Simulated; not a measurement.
# SiF4 (database structure): how the settings move a single-point run, part 2 of 2

Question: which choices in the input matter for SiF4 (database structure)?

Reference level DFT r2SCAN, plane waves, PAW, scalar-relativistic, no spin polarisation. The steps go on from the part before.

## 4. Variant: occupations.method gaussian, occupations.width 0.2, xc pbe

input.yaml

```yaml
crystal:
  lattice:
    - [-2.6725157, 2.6725157, 2.6725157]
    - [2.6725157, -2.6725157, 2.6725157]
    - [2.6725157, 2.6725157, -2.6725157]
  atoms:
    - { symbol: Si, position: [0.0, 0.0, 0.0] }
    - { symbol: F, position: [0.344, 0.344, 0.344] }
    - { symbol: F, position: [0.656, 0.0, 0.0] }
    - { symbol: F, position: [0.0, 0.0, 0.656] }
    - { symbol: F, position: [0.0, 0.656, 0.0] }
  symmetry: { tolerance: 0.0003 }
kpoints:
  mp_grid: { grid: [5, 5, 5], shift: [0, 0, 0] }
magnetization:
  spin_polarized: false
scf:
  occupations: { method: gaussian, width: 0.2 }
hamiltonian:
  pseudopotentials: { kind: paw }
  xc: pbe
basis:
  ecutwfc: 500
output:
  forces: true
  stress: true
  eigenvalues: true
```

Run with:

```bash
dft run input.yaml --threads 1 --pin off --max-ram 2560MiB --backend cpu --events-out ev --progress --plain --runs-dir out
```

The log of the run:

```text
Warning: RAYON_NUM_THREADS=1 ignored (pool sized by the plan → 1); use --threads N
Engine: dft, x86_64-unknown-linux-gnu
Pseudopotentials: kind: paw
Pseudopotential: Si, paw, valence charge 4, recommended cutoff 420 eV (normal), Si.paw
Pseudopotential: F, paw, valence charge 7, recommended cutoff 420 eV (normal), F.paw
Functional definition: PBE
  parameter kappa = 0.804
  parameter beta = 0.06672455060314922
  exchange = pbe_x(kappa = kappa, mu = beta*pi^2/3)
  correlation = pbe_c(beta = beta)
Crystal: 5 atoms, lattice volume = 76.352 Å³
Basis set: ecut = 500 eV, 1961 PW (Γ), exchange–correlation on 72×72×72 points (8 copies of the dense FFT grid, shifted against one another)
Bands: 21, of which v1, the nominal top of the filled ones, is band 16 counted from 1 (15 counted from 0)
Symmetry: 24 space group operations
Space group: I-43m (ITA 217), of the structure as read, at distance tolerance 1.3e-3 Å
k-points: 10 of 125 (time reversal used)
Non-local potential: Si, projectors of the file, l = 0: 2, l = 1: 2, l = 2: 2
Non-local potential: F, projectors of the file, l = 0: 2, l = 1: 2, l = 2: 1
PAW form: soft (Blöchl's): semilocal exchange-correlation on the pseudo side does not see the compensation charge
PAW one-centre angular grid: Si, 110 points (default); XC on 64 Gauss nodes
PAW one-centre angular grid: F, 110 points (default); XC on 64 Gauss nodes
Initial density: superposition of atomic densities (neutral atoms: chi_scale 0, normalization atom), corrected by the library's trained network
Initial wavefunctions: pseudopotential atomic-orbital guess
Functional: x = pbe(κ = 0.804, μ = 0.2195149727645171), c = pbe(β = 0.06672455060314922)
SCF iter   1: F=—  HF=-3873.859582 eV  |F-HF|=—  |Δ(HF+E_count)|=         —  Δρ=1.03e-3  dr2=1.25e-4  ethr=1.77e-3  ⟨swp⟩=6.6  Hψ=1258  notcnv=0
preconditioner: auto → Resta (q_TF=auto, 2.360 Å⁻¹)  ε∞=2.6  [insulator: Δε(μ)=7.614 eV  Ē_g=18.799 eV  σ=0.200 eV  W_gap=1.00  n_scr=18 (ndim 8)  ℏωp=24.0 eV  f_vac=0.254  D(μ)=0.00/eV (n_scr^D=0)  ε∞_Penn≈2.6]
SCF iter   2: F=—  HF=-3873.860520 eV  |F-HF|=—  |Δ(HF+E_count)|=   9.38e-4  Δρ=5.98e-4  dr2=4.47e-5  ethr=3.92e-7  ⟨swp⟩=2.8  Hψ=427  notcnv=0
SCF iter   3: F=—  HF=-3873.860692 eV  |F-HF|=—  |Δ(HF+E_count)|=   1.72e-4  Δρ=1.33e-4  dr2=4.45e-6  ethr=1.40e-7  ⟨swp⟩=2.0  Hψ=358  notcnv=0
automatic band count: iteration 3 solves 20 bands in place of 21: the levels show a gap, and the empty bands left out lie too high to hold charge; the band table lists the bands solved (type scf.n_extra_bands for more)
SCF iter   4: F=—  HF=-3873.860696 eV  |F-HF|=—  |Δ(HF+E_count)|=   3.86e-6  Δρ=6.35e-5  dr2=1.05e-6  ethr=1.39e-8  ⟨swp⟩=2.9  Hψ=391  notcnv=0
SCF iter   5: F=—  HF=-3873.860696 eV  |F-HF|=—  |Δ(HF+E_count)|=   2.61e-8  Δρ=2.64e-5  dr2=2.27e-7  ethr=3.29e-9  ⟨swp⟩=2.8  Hψ=373  notcnv=0
SCF iter   6: F=-3873.860696 eV  HF=-3873.860696 eV  |F-HF|=1.97e-9  |Δ(HF+E_count)|=   2.75e-8  Δρ=3.02e-6  dr2=5.21e-9  ethr=3.13e-10  ⟨swp⟩=5.4  Hψ=907  notcnv=0
SCF 1 converged in 6 iterations: F = -3873.860696 eV  dr2 = 5.21e-9
SCF converged after 6 iterations
Free energy (F): -3873.860696 eV
Harris-Foulkes:  -3873.860696 eV  (|F-HF|=1.97e-9)
Internal energy: -3873.860696 eV  (E = F + TS)
E sigma→0 (E₀):  -3873.860696 eV
Fermi energy:    1.069229 eV
--- Per-component energies (eV) ---
  E_band       = -294.763935
  E_kinetic    = 870.957636
  E_local      = -2942.720922  (includes V_loc(G=0)·N_el)
  E_nonlocal   = 316.267752
  E_hartree    = 1091.651391
  E_xc         = -373.550319
  E_vxc        = -454.806822  (∫ρ·V_xc dr)
  E_paw        = -1315.666613  (= ΣΔE_a)
  E_vpaw       = -267.770051  (= ΣTr[D̂ρ^β])
  E_aug_tail   = 0.003679  (compensation charges beyond the density's cutoff)
  E_ewald      = -1520.803300
  E_smearing   = -0.000000  (= −TS)
  E_closure    = -0.000000  (closes the sum)
  Σ components = -3873.860696   (vs F -3873.860696, Δ=0.00e0)
--- Forces (eV/Å), atoms counted from 1 ---
  atom   1  Si     0.00000000     0.00000000     0.00000000
  atom   2  F     -0.37996907    -0.37996907    -0.37996907
  atom   3  F     -0.37996907     0.37996907     0.37996907
  atom   4  F      0.37996907     0.37996907    -0.37996907
  atom   5  F      0.37996907    -0.37996907     0.37996907
  max |Σ_I F_I| component: 1.67e-16 eV/Å
--- Stress (GPa, compression-positive) ---
       -1.174517      -0.000000       0.000000
        0.000000      -1.174517       0.000000
        0.000000       0.000000      -1.174517
  P = ⅓ Tr σ = -1.1745 GPa (-11.745 kbar)
--- Band table (eV; the first three rows and the last of 10) ---
  k-point 0: bands = ["-24.1196", "-23.0383", "-23.0383", "-23.0383", "-7.3871", "-6.1414", "-6.1414", "-6.1414", "-3.6976", "-3.6976", "-3.5096", "-3.5096", "-3.5096", "-3.4289", "-3.4289", "-3.4289", "4.8759", "10.9553", "10.9553", "10.9553"]
  k-point 1: bands = ["-24.0683", "-23.0766", "-23.0591", "-23.0394", "-7.5388", "-6.1630", "-6.0407", "-5.8190", "-3.9684", "-3.8693", "-3.8151", "-3.5899", "-3.5680", "-3.3217", "-3.2424", "-3.1371", "5.4633", "10.3653", "10.6169", "10.8724"]
  k-point 2: bands = ["-23.9726", "-23.1538", "-23.0903", "-23.0411", "-7.6926", "-6.1951", "-5.8057", "-5.3614", "-4.3466", "-4.1943", "-4.0273", "-3.7297", "-3.6112", "-3.2150", "-3.0466", "-2.8992", "6.7724", "9.0817", "10.0681", "10.7153"]
  k-point 9: bands = ["-23.8308", "-23.1496", "-23.1496", "-23.1444", "-7.9283", "-5.4389", "-5.4389", "-5.3559", "-4.6569", "-4.6361", "-4.1455", "-4.1357", "-4.1357", "-2.7693", "-2.7693", "-2.7471", "8.0733", "9.2121", "9.2121", "9.5869"]
```

Wall time 1.1 s (1 thread of Intel Xeon 6975P-C (Granite Rapids), shared host); peak memory 0.42 GiB.

After a change of functional the difference of the totals has no physical meaning; the pressure goes from -5.2 to -1.2 GPa, the gap on the mesh goes from 8.56 to 7.62 eV and the largest force goes from 1.22 to 0.66 eV/Å. The smearing changed too. Cost: 6 SCF cycles against 7, 1.1 s against 3 s.

## 5. Variant: xc revpbe, ecutwfc 800 eV, accuracy medium

input.yaml

```yaml
crystal:
  lattice:
    - [-2.6725157, 2.6725157, 2.6725157]
    - [2.6725157, -2.6725157, 2.6725157]
    - [2.6725157, 2.6725157, -2.6725157]
  atoms:
    - { symbol: Si, position: [0.0, 0.0, 0.0] }
    - { symbol: F, position: [0.344, 0.344, 0.344] }
    - { symbol: F, position: [0.656, 0.0, 0.0] }
    - { symbol: F, position: [0.0, 0.0, 0.656] }
    - { symbol: F, position: [0.0, 0.656, 0.0] }
  symmetry: { tolerance: 0.0003 }
kpoints:
  mp_grid: { grid: [5, 5, 5], shift: [0, 0, 0] }
magnetization:
  spin_polarized: false
scf:
  occupations: { method: fermi_dirac }
hamiltonian:
  pseudopotentials: { kind: paw }
  xc: revpbe
basis:
  ecutwfc: "800 eV"
output:
  forces: true
  stress: true
  eigenvalues: true
accuracy: medium
```

Run with:

```bash
dft run input.yaml --threads 1 --pin off --max-ram 2560MiB --backend cpu --events-out ev --progress --plain --runs-dir out
```

The log of the run:

```text
Warning: RAYON_NUM_THREADS=1 ignored (pool sized by the plan → 1); use --threads N
[... 4 set-up lines as earlier in the session ...]
Functional definition: revPBE
  parameter kappa = 1.245
[... 3 set-up lines as earlier in the session ...]
Crystal: 5 atoms, lattice volume = 76.352 Å³
Basis set: ecut = 800 eV, 3925 PW (Γ), exchange–correlation on 90×90×90 points (8 copies of the dense FFT grid, shifted against one another)
Bands: 21, of which v1, the nominal top of the filled ones, is band 16 counted from 1 (15 counted from 0)
[... 2 set-up lines as earlier in the session ...]
k-points: 10 of 125 (time reversal used)
[... 3 set-up lines as earlier in the session ...]
PAW frozen core: Si, regenerated for the run's functional, and the local potential with it (the file was generated under x = pbe(κ = 0.804, μ = 0.2195149727645171), c = pbe(β = 0.06672455060314922))
PAW frozen core: F, regenerated for the run's functional, and the local potential with it (the file was generated under x = pbe(κ = 0.804, μ = 0.2195149727645171), c = pbe(β = 0.06672455060314922))
[... 4 set-up lines as earlier in the session ...]
Functional: x = revpbe(κ = 1.245, μ = 0.2195149727645171), c = pbe(β = 0.06672455060314922)
SCF iter   1: F=—  HF=-3882.209316 eV  |F-HF|=—  |Δ(HF+E_count)|=         —  Δρ=3.22e-3  dr2=7.07e-3  ethr=1.77e-3  ⟨swp⟩=7.0  Hψ=1272  notcnv=0
preconditioner: auto → Resta (q_TF=auto, 2.360 Å⁻¹)  ε∞=2.6  [insulator: Δε(μ)=7.895 eV  Ē_g=19.045 eV  σ=0.100 eV  W_gap=1.00  n_scr=18 (ndim 8)  ℏωp=24.0 eV  f_vac=0.253  D(μ)=0.00/eV (n_scr^D=0)  ε∞_Penn≈2.6]
SCF iter   2: F=—  HF=-3882.208297 eV  |F-HF|=—  |Δ(HF+E_count)|=   1.02e-3  Δρ=1.48e-3  dr2=6.69e-4  ethr=2.21e-5  ⟨swp⟩=2.1  Hψ=400  notcnv=0
SCF iter   3: F=—  HF=-3882.208400 eV  |F-HF|=—  |Δ(HF+E_count)|=   1.03e-4  Δρ=6.38e-4  dr2=2.08e-4  ethr=2.09e-6  ⟨swp⟩=1.1  Hψ=207  notcnv=0
automatic band count: iteration 3 solves 20 bands in place of 21: the levels show a gap, and the empty bands left out lie too high to hold charge; the band table lists the bands solved (type scf.n_extra_bands for more)
SCF iter   4: F=—  HF=-3882.208450 eV  |F-HF|=—  |Δ(HF+E_count)|=   4.94e-5  Δρ=7.19e-5  dr2=2.45e-6  ethr=6.49e-7  ⟨swp⟩=2.6  Hψ=370  notcnv=0
SCF iter   5: F=—  HF=-3882.208498 eV  |F-HF|=—  |Δ(HF+E_count)|=   4.82e-5  Δρ=1.81e-5  dr2=8.98e-8  ethr=7.66e-9  ⟨swp⟩=2.1  Hψ=336  notcnv=0
SCF iter   6: F=-3882.208498 eV  HF=-3882.208498 eV  |F-HF|=9.12e-9  |Δ(HF+E_count)|=   3.17e-8  Δρ=3.35e-6  dr2=3.64e-9  ethr=2.81e-10  ⟨swp⟩=3.7  Hψ=832  notcnv=0
SCF 1 converged in 6 iterations: F = -3882.208498 eV  dr2 = 3.64e-9
SCF converged after 6 iterations
Free energy (F): -3882.208498 eV
Harris-Foulkes:  -3882.208498 eV  (|F-HF|=9.12e-9)
Internal energy: -3882.208498 eV  (E = F + TS)
E sigma→0 (E₀):  -3882.208498 eV
Fermi energy:    1.515658 eV
--- Per-component energies (eV) ---
  E_band       = -290.860717
  E_kinetic    = 874.182878
  E_local      = -2944.070040  (includes V_loc(G=0)·N_el)
  E_nonlocal   = 312.290679
  E_hartree    = 1094.438930
  E_xc         = -376.165503
  E_vxc        = -456.464900  (∫ρ·V_xc dr)
  E_paw        = -1321.996866  (= ΣΔE_a)
  E_vpaw       = -265.676718  (= ΣTr[D̂ρ^β])
  E_aug_tail   = 0.000329  (compensation charges beyond the density's cutoff)
  E_ewald      = -1520.803300
  E_core_change = -0.085605  (= ΣΔE_core)
  E_smearing   = -0.000000  (= −TS)
  E_closure    = -0.000000  (closes the sum)
  Σ components = -3882.208498   (vs F -3882.208498, Δ=0.00e0)
--- Forces (eV/Å), atoms counted from 1 ---
  atom   1  Si     0.00000000     0.00000000     0.00000000
  atom   2  F     -0.31061509    -0.31061509    -0.31061509
  atom   3  F     -0.31061509     0.31061509     0.31061509
  atom   4  F      0.31061509     0.31061509    -0.31061509
  atom   5  F      0.31061509    -0.31061509     0.31061509
  max |Σ_I F_I| component: 2.22e-16 eV/Å
--- Stress (GPa, compression-positive) ---
        0.865803      -0.000000       0.000000
       -0.000000       0.865803       0.000000
        0.000000      -0.000000       0.865803
  P = ⅓ Tr σ = 0.8658 GPa (8.658 kbar)
--- Band table (eV; the first three rows and the last of 10) ---
  k-point 0: bands = ["-24.0547", "-22.9898", "-22.9898", "-22.9898", "-7.2425", "-5.9851", "-5.9851", "-5.9851", "-3.5610", "-3.5610", "-3.3735", "-3.3735", "-3.3735", "-3.2830", "-3.2830", "-3.2830", "5.2395", "11.2295", "11.2295", "11.2295"]
  k-point 1: bands = ["-24.0044", "-23.0272", "-23.0100", "-22.9908", "-7.3912", "-6.0057", "-5.8854", "-5.6698", "-3.8235", "-3.7286", "-3.6691", "-3.4527", "-3.4287", "-3.1794", "-3.1029", "-3.0000", "5.8131", "10.6692", "10.9003", "11.1496"]
  k-point 2: bands = ["-23.9109", "-23.1024", "-23.0405", "-22.9924", "-7.5439", "-6.0362", "-5.6543", "-5.2206", "-4.1862", "-4.0456", "-3.8850", "-3.5894", "-3.4712", "-3.0754", "-2.9109", "-2.7660", "7.0854", "9.4211", "10.3695", "10.9988"]
  k-point 9: bands = ["-23.7720", "-23.0985", "-23.0985", "-23.0934", "-7.7779", "-5.2944", "-5.2944", "-5.2152", "-4.4931", "-4.4737", "-3.9962", "-3.9875", "-3.9875", "-2.6386", "-2.6386", "-2.6171", "8.3605", "9.5144", "9.5144", "9.8719"]
```

Wall time 2.5 s (1 thread of Intel Xeon 6975P-C (Granite Rapids), shared host); peak memory 0.48 GiB.

Total energies don't compare across a change of functional; the pressure goes from -5.2 to 0.9 GPa, the gap on the mesh goes from 8.56 to 7.86 eV and the largest force goes from 1.22 to 0.54 eV/Å. The cutoff and accuracy level changed too.

## 6. Changing settings: symmetry.detect false, xc pbe, tolerance left out

input.yaml

```yaml
crystal:
  lattice:
    - [-2.6725157, 2.6725157, 2.6725157]
    - [2.6725157, -2.6725157, 2.6725157]
    - [2.6725157, 2.6725157, -2.6725157]
  atoms:
    - { symbol: Si, position: [0.0, 0.0, 0.0] }
    - { symbol: F, position: [0.344, 0.344, 0.344] }
    - { symbol: F, position: [0.656, 0.0, 0.0] }
    - { symbol: F, position: [0.0, 0.0, 0.656] }
    - { symbol: F, position: [0.0, 0.656, 0.0] }
  symmetry: { detect: false }
kpoints:
  mp_grid: { grid: [5, 5, 5], shift: [0, 0, 0] }
magnetization:
  spin_polarized: false
scf:
  occupations: { method: fermi_dirac }
hamiltonian:
  pseudopotentials: { kind: paw }
  xc: pbe
basis:
  ecutwfc: 500
output:
  forces: true
  stress: true
  eigenvalues: true
  write_density: true
  write_potential: true
  elf: true
  volumetric_format: npy
```

Run with:

```bash
dft run input.yaml --threads 1 --pin off --max-ram 2560MiB --backend cpu --events-out ev --progress --plain --runs-dir out
```

The log of the run:

```text
Warning: RAYON_NUM_THREADS=1 ignored (pool sized by the plan → 1); use --threads N
[... 9 set-up lines as earlier in the session ...]
Crystal: 5 atoms, lattice volume = 76.352 Å³
Basis set: ecut = 500 eV, 1961 PW (Γ), exchange–correlation on 72×72×72 points (8 copies of the dense FFT grid, shifted against one another)
Bands: 21, of which v1, the nominal top of the filled ones, is band 16 counted from 1 (15 counted from 0)
Symmetry: 1 space group operations
k-points: 63 of 125 (time reversal used)
[... 8 set-up lines as earlier in the session ...]
SCF iter   1: F=—  HF=-3873.859517 eV  |F-HF|=—  |Δ(HF+E_count)|=         —  Δρ=1.02e-3  dr2=1.25e-4  ethr=1.77e-3  ⟨swp⟩=7.4  Hψ=8076  notcnv=0
preconditioner: auto → Resta (q_TF=auto, 2.360 Å⁻¹)  ε∞=2.6  [insulator: Δε(μ)=7.614 eV  Ē_g=18.799 eV  σ=0.100 eV  W_gap=1.00  n_scr=18 (ndim 8)  ℏωp=24.0 eV  f_vac=0.254  D(μ)=0.00/eV (n_scr^D=0)  ε∞_Penn≈2.6]
SCF iter   2: F=—  HF=-3873.860519 eV  |F-HF|=—  |Δ(HF+E_count)|=   1.00e-3  Δρ=6.01e-4  dr2=4.59e-5  ethr=3.91e-7  ⟨swp⟩=3.3  Hψ=3161  notcnv=0
SCF iter   3: F=—  HF=-3873.860692 eV  |F-HF|=—  |Δ(HF+E_count)|=   1.72e-4  Δρ=1.37e-4  dr2=5.06e-6  ethr=1.43e-7  ⟨swp⟩=2.0  Hψ=2268  notcnv=0
SCF iter   4: F=—  HF=-3873.860696 eV  |F-HF|=—  |Δ(HF+E_count)|=   3.93e-6  Δρ=6.52e-5  dr2=1.15e-6  ethr=1.58e-8  ⟨swp⟩=2.9  Hψ=2473  notcnv=0
SCF iter   5: F=—  HF=-3873.860696 eV  |F-HF|=—  |Δ(HF+E_count)|=   3.35e-8  Δρ=3.16e-5  dr2=3.24e-7  ethr=3.61e-9  ⟨swp⟩=2.3  Hψ=2248  notcnv=0
SCF iter   6: F=-3873.860696 eV  HF=-3873.860696 eV  |F-HF|=2.89e-9  |Δ(HF+E_count)|=   4.28e-8  Δρ=2.99e-6  dr2=5.56e-9  ethr=3.13e-10  ⟨swp⟩=12.2  Hψ=9319  notcnv=0
SCF 1 converged in 6 iterations: F = -3873.860696 eV  dr2 = 5.56e-9
SCF converged after 6 iterations
Free energy (F): -3873.860696 eV
Harris-Foulkes:  -3873.860696 eV  (|F-HF|=2.89e-9)
Internal energy: -3873.860696 eV  (E = F + TS)
E sigma→0 (E₀):  -3873.860696 eV
Fermi energy:    1.267925 eV
--- Per-component energies (eV) ---
  E_band       = -294.764116
  E_kinetic    = 870.957728
  E_local      = -2942.721486  (includes V_loc(G=0)·N_el)
  E_nonlocal   = 316.267901
  E_hartree    = 1091.651800
  E_xc         = -373.550307
  E_vxc        = -454.806806  (∫ρ·V_xc dr)
  E_paw        = -1315.666710  (= ΣΔE_a)
  E_vpaw       = -267.770139  (= ΣTr[D̂ρ^β])
  E_aug_tail   = 0.003679  (compensation charges beyond the density's cutoff)
  E_ewald      = -1520.803300
  E_smearing   = -0.000000  (= −TS)
  E_closure    = 0.000000  (closes the sum)
  Σ components = -3873.860696   (vs F -3873.860696, Δ=0.00e0)
--- Forces (eV/Å), atoms counted from 1 ---
  atom   1  Si     0.00000361    -0.00000196    -0.00000181
  atom   2  F     -0.37996603    -0.37996945    -0.37996930
  atom   3  F     -0.37997166     0.37997265     0.37997289
  atom   4  F      0.37996801     0.37996473    -0.37996697
  atom   5  F      0.37996751    -0.37996665     0.37996444
  max |Σ_I F_I| component: 1.44e-6 eV/Å
--- Stress (GPa, compression-positive) ---
       -1.174515       0.000012       0.000014
        0.000012      -1.174515      -0.000024
        0.000014      -0.000024      -1.174515
  P = ⅓ Tr σ = -1.1745 GPa (-11.745 kbar)
--- Band table (eV; the first three rows and the last of 63) ---
  k-point 0: bands = ["-24.1196", "-23.0384", "-23.0383", "-23.0383", "-7.3871", "-6.1414", "-6.1414", "-6.1414", "-3.6976", "-3.6976", "-3.5096", "-3.5096", "-3.5096", "-3.4289", "-3.4289", "-3.4289", "4.8759", "10.9553", "10.9553", "10.9553", "11.0103"]
  k-point 1: bands = ["-24.0683", "-23.0766", "-23.0591", "-23.0394", "-7.5388", "-6.1630", "-6.0407", "-5.8190", "-3.9685", "-3.8694", "-3.8151", "-3.5899", "-3.5680", "-3.3218", "-3.2424", "-3.1371", "5.4633", "10.3653", "10.6169", "10.8724", "11.1246"]
  k-point 2: bands = ["-23.9726", "-23.1538", "-23.0903", "-23.0412", "-7.6926", "-6.1951", "-5.8057", "-5.3614", "-4.3466", "-4.1943", "-4.0273", "-3.7297", "-3.6112", "-3.2150", "-3.0466", "-2.8992", "6.7724", "9.0817", "10.0681", "10.7153", "11.4322"]
  k-point 62: bands = ["-23.9931", "-23.1279", "-23.0828", "-23.0513", "-7.6684", "-6.0976", "-5.9558", "-5.4728", "-4.2314", "-4.1441", "-3.9650", "-3.7111", "-3.6225", "-3.2206", "-3.0649", "-2.9615", "6.4127", "9.5924", "10.1288", "10.6120", "11.3194"]
```

It took 8.6 s on 1 thread of Intel Xeon 6975P-C (Granite Rapids), shared host; peak memory 0.51 GiB.

After a change of functional the difference of the totals has no physical meaning; the pressure goes from -5.2 to -1.2 GPa, the gap on the mesh goes from 8.56 to 7.62 eV and the largest force goes from 1.22 to 0.66 eV/Å. At this fixed cell a higher pressure means that this functional prefers a larger volume than the reference.

## 7. Comparison

This closing draws on all 2 parts.

```tsv
run	ending	energy change	pressure (GPa)	gap (eV)	force (eV/Å)	cycles	time
reference	converged	0	-5.2	8.56	1.22	7	3 s
1: starting moments, spin_polarized true	converged	0.0 meV/atom	-5.2	8.56	1.22	15	11 s
2: occupations.method gaussian, occupations.width 0.2, xc pbe	converged	not comparable	-1.2	7.62	0.66	6	1.1 s
3: xc revpbe, ecutwfc 800 eV, accuracy medium	converged	not comparable	0.9	7.86	0.54	6	2.5 s
4: symmetry.detect false, xc pbe, tolerance left out	converged	not comparable	-1.2	7.62	0.66	6	8.6 s
```

Times don't compare one to one where runs were asked for different outputs or read a saved state (see the inputs); cycles may leave out searches for a lower state.

Residual by cycle in the longest SCF loop of each run; runs are numbered as in the table. The quantity is the density residual dr2, in eV.

```tsv
cycle	reference	run 1	run 2	run 3	run 4
1	0.0582	2.92	1.3e-4	0.00707	1.3e-4
2	0.00781	0.771	4.5e-5	6.7e-4	4.6e-5
4	1.6e-5	0.00184	1.0e-6	2.4e-6	1.2e-6
5	3.4e-6	4.9e-4	2.3e-7	9.0e-8	3.2e-7
6	1.4e-7	2.7e-5	5.2e-9	3.6e-9	5.6e-9
7	6.8e-10	6.9e-6	-	-	-
9	-	1.4e-6	-	-	-
10	-	2.3e-8	-	-	-
11	-	1.1e-7	-	-	-
12	-	8.3e-10	-	-	-
14	-	8.8e-11	-	-	-
15	-	9.6e-13	-	-	-
```

«starting moments, spin_polarized true» leaves the energy as it was.

These are semilocal Kohn-Sham gaps, which aren't the measured quantity. Such gaps usually fall short of the measured ones.
